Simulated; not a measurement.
# CaCo2As2 (I4/mmm): relaxation of cell and atoms with PBE

Aim: the relaxation of cell and atoms of CaCo2As2 with PBE.

Everything below comes from runs of the program. Logs are shortened: lines on timing, memory, paths and dates and some standing lists are left out, and cuts for length are marked.

## Step 1: Starting point

It takes space group I4/mmm (No. 139, tetragonal). The conventional cell has a = 4.009 Å, b = 4.009 Å, c = 10.094 Å, α = 90.00°, β = 90.00°, γ = 90.00°. Around As (site symmetry 4mm) lie 4 Co at 2.31 Å. Around Co (site symmetry -4m2) lie 4 As at 2.31 Å. Ca (site symmetry 4/mmm) is surrounded by 8 As at 3.15 Å and 8 Co at 3.22 Å.

The cell is a database's computed one.

## Step 2: Relaxation of cell and atoms, PBE, collinear spin, ferromagnetic start

input.yaml

```yaml
crystal:
  lattice:
    - [-2.0043614094, 2.0043614094, 5.0470084001]
    - [2.0043614094, -2.0043614094, 5.0470084001]
    - [2.0043614094, 2.0043614094, -5.0470084001]
  atoms:
    - { symbol: As, position: [0.63651616, 0.63651616, 0.0] }
    - { symbol: As, position: [0.36348384, 0.36348384, 0.0] }
    - { symbol: Co, position: [0.25, 0.75, 0.5], spin: 2.0 }
    - { symbol: Co, position: [0.75, 0.25, 0.5], spin: 2.0 }
    - { symbol: Ca, position: [0.0, 0.0, 0.0] }
hamiltonian:
  xc: pbe
  pseudopotentials: { kind: paw }
magnetization:
  spin_polarized: true
kpoints:
  mp_grid: { grid: [7, 7, 7] }
scf:
  occupations: { method: fermi_dirac, width: 0.05 }
output:
  forces: true
  stress: true
  eigenvalues: true
relax:
  f_tol: 0.01
  max_steps: 40
  cell: { stress_tol: 0.05 }
```

Potentials or basis: built-in PAW.

Launch:

```console
$ dft run input.yaml --threads 2 --pin off --max-ram 5632MiB --backend cpu --events-out ev --progress --plain --runs-dir out
```

Output:

```text
Warning: RAYON_NUM_THREADS=2 ignored (pool sized by the plan → 2); use --threads N
basis.fft_grid_basis auto: the FFT boxes are laid along the combinations [[1, 0, 1], [0, 1, 1], [0, 0, 1]] of the cell's own vectors, 4.009, 4.009 and 5.789 Å long. The dense box has 27×27×40 points. Along the cell's own vectors, as sized, it would have 40×40×40, 2.19 times as many. Of the 16 symmetry operations that the crystal satisfies within crystal.symmetry.tolerance (time reversal apart; of a slab, those that keep its plane) the dense box along the cell's own vectors carries 16, and the one as laid loses 12 of those. basis.fft_grid_basis: typed keeps the cell's own vectors: state it where this run's energies or levels are differenced outside the engine with another run's, or held beside a run that keeps those vectors.
Engine: dft, aarch64-unknown-linux-gnu
Pseudopotentials: kind: paw
Pseudopotential: As, paw, valence charge 15, recommended cutoff 420 eV (normal), As.paw
Pseudopotential: Co, paw, valence charge 17, recommended cutoff 420 eV (normal), Co.paw
Pseudopotential: Ca, paw, valence charge 10, recommended cutoff 420 eV (normal), Ca.paw
Functional definition: PBE
  parameter kappa = 0.804
  parameter beta = 0.06672455060314922
  exchange = pbe_x(kappa = kappa, mu = beta*pi^2/3)
  correlation = pbe_c(beta = beta)
Crystal: 5 atoms, lattice volume = 81.105 Å³
Basis set: ecut = 420 eV, 1605 PW (Γ), FFT grids on a1+a3, a2+a3, a3, exchange–correlation on 54×54×80 points (8 copies of the dense FFT grid, shifted against one another)
Bands: 47, of which v1, the nominal top of the filled ones, is band 37 counted from 1 (36 counted from 0)
Symmetry: 16 space group operations
Space group: I4/mmm (ITA 139), of the structure as read, at distance tolerance 4.3e-5 Å
Magnetic group: BNS 139.531 (UNI 1191), of the structure as read, at distance tolerance 4.3e-5 Å
k-points: 40 of 343
Non-local potential: As, projectors of the file, l = 0: 2, l = 1: 2, l = 2: 3, l = 3: 1
Non-local potential: Co, projectors of the file, l = 0: 3, l = 1: 2, l = 2: 3, l = 3: 1
Non-local potential: Ca, projectors of the file, l = 0: 3, l = 1: 2, l = 2: 2
PAW form: soft (Blöchl's): semilocal exchange-correlation on the pseudo side does not see the compensation charge
PAW one-centre angular grid: As, 590 points (default); XC on 64 Gauss nodes
PAW one-centre angular grid: Co, 590 points (default); XC on 64 Gauss nodes
PAW one-centre angular grid: Ca, 110 points (default); XC on 64 Gauss nodes
Initial density: superposition of atomic densities (chi_scale 0.1, normalization cell, long waves kept (reshape's long-wave potential 0.00 eV rms))
Starting moments: Σ|m| = 4 μB on 2 of 5 sites
Initial wavefunctions: pseudopotential atomic-orbital guess
Functional: x = pbe(κ = 0.804, μ = 0.2195149727645171), c = pbe(β = 0.06672455060314922)
SCF iter   1: F=—  HF=-21784.108505 eV  |F-HF|=—  |Δ(HF+E_count)|=         —  Δρ=6.80e-2 (↑6.80e-2 ↓5.54e-2)  dr2=1.09e1  dr2_m=9.41e-2  M=3.228 μB ∫|m|=3.715 μB  β_m=0.30  ethr=3.10e-3  ⟨swp⟩=7.9  Hψ=15541  notcnv=0  defer=5
Mixer restart at iter 1: flushing history
preconditioner: auto → Kerker (q_TF=auto, 2.687 Å⁻¹)  [metal: Δε(μ)=0.002 eV  Ē_g=10.144 eV  σ=0.050 eV  W_gap=0.01  n_scr=32 (ndim 8)  ℏωp=24.7 eV  f_vac=0.000  D(μ)=5.29/eV (n_scr^D=52)]
spin=Collinear: Kerker preconditioning applied to the charge; magnetization (m = ρ↑ − ρ↓) channel mixes plain (no charge-response kernel on spin).
SCF iter   2: F=—  HF=-21781.095786 eV  |F-HF|=—  |Δ(HF+E_count)|=    3.01e0  Δρ=2.14e-2 (↑1.88e-2 ↓2.14e-2)  dr2=1.09e0  dr2_m=1.42e-1  M=3.031 μB ∫|m|=3.432 μB  β_m=0.32  ethr=3.10e-3  ⟨swp⟩=3.0  Hψ=6352  notcnv=0  defer=113
SCF iter   3: F=—  HF=-21781.916103 eV  |F-HF|=—  |Δ(HF+E_count)|=   8.20e-1  Δρ=2.99e-2 (↑1.50e-2 ↓2.99e-2)  dr2=6.19e-1  dr2_m=2.85e-1  M=2.746 μB ∫|m|=3.148 μB  β_m=0.54  ethr=1.47e-3  ⟨swp⟩=2.1  Hψ=4958  notcnv=0  defer=118
SCF iter   4: F=—  HF=-21783.395322 eV  |F-HF|=—  |Δ(HF+E_count)|=    1.48e0  Δρ=3.92e-2 (↑7.84e-3 ↓3.92e-2)  dr2=1.04e0  dr2_m=3.50e-1  M=2.296 μB ∫|m|=2.665 μB  β_m=0.16  ethr=8.37e-4  ⟨swp⟩=2.7  Hψ=5267  notcnv=0  defer=118
SCF iter   5: F=—  HF=-21783.884440 eV  |F-HF|=—  |Δ(HF+E_count)|=   4.89e-1  Δρ=1.98e-2 (↑1.98e-2 ↓1.42e-2)  dr2=1.42e-1  dr2_m=1.88e-1  M=2.123 μB ∫|m|=2.463 μB  β_m=0.56  ethr=8.37e-4  ⟨swp⟩=2.6  Hψ=5806  notcnv=0  defer=115
[... 75 lines left out ...]
SCF iter  10: F=—  HF=-21784.447134 eV  |F-HF|=—  |Δ(HF+E_count)|=  1.46e-11  Δρ=6.33e-8 (↑3.00e-8 ↓6.33e-8)  dr2=6.93e-12  dr2_m=2.54e-13  M=1.330 μB ∫|m|=1.475 μB  β_m=0.98  ethr=1.00e-12  ⟨swp⟩=2.0  Hψ=4590  notcnv=0
SCF iter  11: F=-21784.447134 eV  HF=-21784.447134 eV  |F-HF|=0.00e0  |Δ(HF+E_count)|=  1.82e-11  Δρ=5.23e-8 (↑4.15e-8 ↓5.23e-8)  dr2=5.94e-12  dr2_m=2.33e-14  M=1.330 μB ∫|m|=1.475 μB  ethr=1.00e-12  ⟨swp⟩=2.8  Hψ=10465  notcnv=0
SCF 5 converged in 11 iterations: F = -21784.447134 eV  dr2 = 5.94e-12
relax step   5: F+E_penalty+E_count = -21784.44713368 eV  Δ(F+E_penalty+E_count) = -6.483e-4 eV  max|allowed force component| = 1.027e-3 eV/Å  Δτ_max = 0.0000 Å  P = +0.004 GPa  Ω = 82.755 Å³  stress off target by 1.92e-2 GPa  SCF on the basis re-selected at this cell (its energy is not comparable with the rows above)  (11 SCF iters)
basis re-selected at this cell: Δ(F+E_penalty+E_count) = -6.483e-4 eV, ΔP = +0.012 GPa vs the last step (what re-selecting the basis moved, of the pressure what is left beyond the Pulay correction that the steps carried, after the strain that the cell walked since its last selection, with what the two solves' SCF thresholds leave and, on support functions, any second-order correction that the steps lacked; it is no measure of the basis error at this ecutwfc). This SCF's stress stands 1.92e-2 GPa from its target on what of the cell is left free (relax.cell.stress_tol is 5.00e-2 GPa) and its largest allowed force component is 1.03e-3 eV/Å (relax.f_tol is 1.00e-2 eV/Å): within both
SCF converged after 11 iterations
Magnetization: 1.3303 μB (37.6651 up, 36.3349 down)
Absolute magnetization: 1.4759 μB (∫|ρ↑−ρ↓|, with the PAW one-centre terms)
Spin contamination: 0.0314 ħ² per cell (⟨S²⟩ above its minimum at these occupations)
Per-site moments (μB) at R_I (Å): [(0.004995987596097881, 0.9603329974341398), (0.004995987596097973, 0.9603329974341401), (0.6588558167600876, 0.9603329974341398), (0.6588558167600875, 0.9603329974341398), (0.007206044855824982, 1.3033181805249305)]
Free energy (F): -21784.447134 eV
Harris-Foulkes:  -21784.447134 eV  (|F-HF|=0.00e0)
Internal energy: -21784.424507 eV  (E = F + TS)
E sigma→0 (E₀):  -21784.435820 eV
Entropy (-TS):   -0.022627 eV (-4.525 meV/atom)
Fermi energy:    13.546779 eV
--- Per-component energies (eV) ---
  E_band       = -1121.624520
  E_kinetic    = 1398.295018
  E_local      = -11787.406891  (includes V_loc(G=0)·N_el)
  E_nonlocal   = -356.302104
  E_hartree    = 5480.799998
  E_xc         = -615.287573
  E_vxc        = -742.550150  (∫ρ·V_xc dr)
  E_paw        = -7569.094076  (= ΣΔE_a)
  E_vpaw       = -595.260788  (= ΣTr[D̂ρ^β])
  E_aug_tail   = 0.000139  (compensation charges beyond the density's cutoff)
  E_ewald      = -8335.429018
  E_smearing   = -0.022627  (= −TS)
  E_closure    = -0.000000  (closes the sum)
  Σ components = -21784.447134   (vs F -21784.447134, Δ=0.00e0)
--- Forces (eV/Å), atoms counted from 1 ---
  atom   1  As     0.00000000    -0.00000000    -0.00102672
  atom   2  As     0.00000000     0.00000000     0.00102672
  atom   3  Co     0.00000000     0.00000000     0.00000000
  atom   4  Co     0.00000000     0.00000000     0.00000000
  atom   5  Ca     0.00000000     0.00000000    -0.00000000
  max |Σ_I F_I| component: 4.34e-19 eV/Å
--- Stress (GPa, compression-positive) ---
       -0.003865       0.000000       0.000000
        0.000000      -0.003865       0.000000
       -0.000000       0.000000       0.019233
  P = ⅓ Tr σ = 0.0038 GPa (0.038 kbar)
--- Band table (eV; the first three rows and the last of 80) ---
  k-point 0 ↑: bands = ["-81.5860", "-81.5794", "-45.0209", "-45.0209", "-44.9812", "-44.9812", "-44.7042", "-44.6959", "-27.4575", "-22.4372", "-22.4162", "-22.4162", "-22.4062", "-22.4062", "-22.4006", "-22.3567", "-22.3559", "-22.3445", "-22.3411", "-8.5027", "-8.5027", "-8.4664", "0.1642", "2.8931", "7.2409", "9.6026", "9.6026", "10.0294", "10.3429", "10.3730", "10.3730", "12.0255", "12.1138", "12.4275", "12.5717", "12.5717", "12.6298", "14.2162", "14.8504", "14.8504", "16.0987", "17.1110", "17.2461", "17.5225", "17.9664", "18.5145", "18.5145"]
  k-point 1 ↑: bands = ["-81.5854", "-81.5800", "-45.0218", "-45.0127", "-44.9896", "-44.9805", "-44.7034", "-44.6966", "-27.4560", "-22.4372", "-22.4169", "-22.4164", "-22.4066", "-22.4060", "-22.4004", "-22.3561", "-22.3557", "-22.3444", "-22.3414", "-8.5196", "-8.5146", "-8.4624", "0.4186", "2.8649", "7.4612", "9.0893", "9.6004", "9.6683", "10.1793", "10.4426", "10.5130", "11.9600", "12.0778", "12.1953", "12.2521", "12.3833", "12.9660", "13.4493", "14.0130", "16.1335", "16.7676", "16.8517", "17.8462", "18.0629", "18.4193", "18.5229", "18.9133"]
  k-point 2 ↑: bands = ["-81.5840", "-81.5814", "-45.0238", "-45.0084", "-44.9944", "-44.9789", "-44.7015", "-44.6982", "-27.4527", "-22.4372", "-22.4186", "-22.4167", "-22.4076", "-22.4056", "-22.4000", "-22.3552", "-22.3549", "-22.3440", "-22.3420", "-8.5495", "-8.5412", "-8.4541", "1.0063", "2.8260", "7.5296", "8.5009", "8.8600", "9.5846", "10.3958", "10.6608", "10.7496", "11.6478", "11.7713", "12.0100", "12.0797", "12.1764", "12.8374", "13.0490", "13.4614", "15.9228", "16.9461", "17.2584", "17.2932", "17.6166", "18.0647", "18.4595", "21.4858"]
  k-point 39 ↓: bands = ["-80.8020", "-80.7959", "-44.1791", "-44.1790", "-44.1422", "-44.1421", "-44.0908", "-44.0830", "-27.4509", "-22.4378", "-22.4166", "-22.4163", "-22.4034", "-22.4032", "-22.3998", "-22.3543", "-22.3512", "-22.3411", "-22.3404", "-8.5101", "-8.4919", "-8.4730", "1.2838", "1.3902", "8.2221", "9.6770", "9.8017", "10.0299", "10.0892", "10.7783", "11.3886", "12.1819", "12.6911", "12.7182", "12.9900", "13.9486", "13.9599", "14.3267", "15.3513", "15.8517", "16.2075", "16.6107", "16.8454", "17.0207", "17.4823", "17.7388", "19.6607"]
--- Relaxed structure (4 steps of the walk, 4 accepted, 1 SCFs on fresh bases) ---
  F+E_penalty+E_count = -21784.44713368 eV   max|allowed force component| = 1.027e-3 eV/Å   (the final SCF, on the basis selected at the relaxed cell)
  cell:  # Å, volume = 82.7553 Å³
    - [-2.0068805261738745, 2.0068805261738745, 5.136804151470653]
    - [2.0068805261738745, -2.0068805261738745, 5.136804151470653]
    - [2.0068805261738745, 2.0068805261738745, -5.136804151470653]
  atoms:
    - { symbol: As, position: [0.6351431297143388, 0.6351431297143388, -2.296624811929931e-34] }
    - { symbol: As, position: [0.3648568702856612, 0.3648568702856612, -2.149243385991152e-34] }
    - { symbol: Co, position: [0.24999999999999994, 0.7500000000000001, 0.5000000000000001] }
    - { symbol: Co, position: [0.7500000000000001, 0.24999999999999994, 0.5000000000000001] }
    - { symbol: Ca, position: [5.129689989861222e-35, -3.908489678951773e-35, -1.0989946042476932e-34] }
```

Run time: 58 s. Hardware: 2 threads of Arm Neoverse V2, shared host; peak memory 0.55 GiB.

Results:

- Free energy: -21784.4471 eV
- Relaxed volume: 16.55 Å³/atom
- Relaxed cell: a = 5.869 Å, b = 5.869 Å, c = 5.869 Å, α = 140.01°, β = 140.01°, γ = 57.84°
- Space group after relaxing (to 0.05 Å): I4/mmm (No. 139)
- Energy gained by relaxing: 3.9 meV/atom
- Ionic steps: 5
- Pressure after relaxing: 0.0 GPa
- Band gap on the k mesh: none (metal or under the smearing width)
- Net moment: 1.33 μB per cell
- Absolute moment: 1.48 μB per cell
- Site moments: As +0.00; Co +0.66; Ca +0.01 μB

The path:
```
step  energy change (eV)  largest force (eV/Å)  volume (Å³)
   1              0.0000                0.3733        81.10
   2             -0.0172                0.1338        82.29
   3             -0.0191                0.0036        82.69
   4             -0.0191                0.0012        82.76
   5             -0.0197                0.0010        82.76
```

Final structure:
```
CELL_PARAMETERS angstrom
-2.00688 2.00688 5.13680
2.00688 -2.00688 5.13680
2.00688 2.00688 -5.13680
ATOMIC_POSITIONS crystal
As 0.63514 0.63514 0.00000
As 0.36486 0.36486 0.00000
Co 0.25000 0.75000 0.50000
Co 0.75000 0.25000 0.50000
Ca 0.00000 0.00000 0.00000
```

Levels at points of the mesh, in eV from the Fermi level:
Spin up:
```csv
k point,band 34,band 35,band 36,band 37,band 38,band 39,band 40,band 41
"(0.00, 0.00, 0.00)",-1.12,-0.98,-0.98,-0.92,0.67,1.30,1.30,2.55
```
Spin down:
```csv
k point,band 32,band 33,band 34,band 35,band 36,band 37,band 38,band 39,band 40,band 41
"(0.00, 0.00, 0.00)",-0.91,-0.90,-0.73,-0.56,-0.56,0.35,0.69,1.61,1.61,2.63
```

Caveat: the plane-wave basis is chosen anew once the cell has moved, so the energies of steps on either side of that aren't comparable.
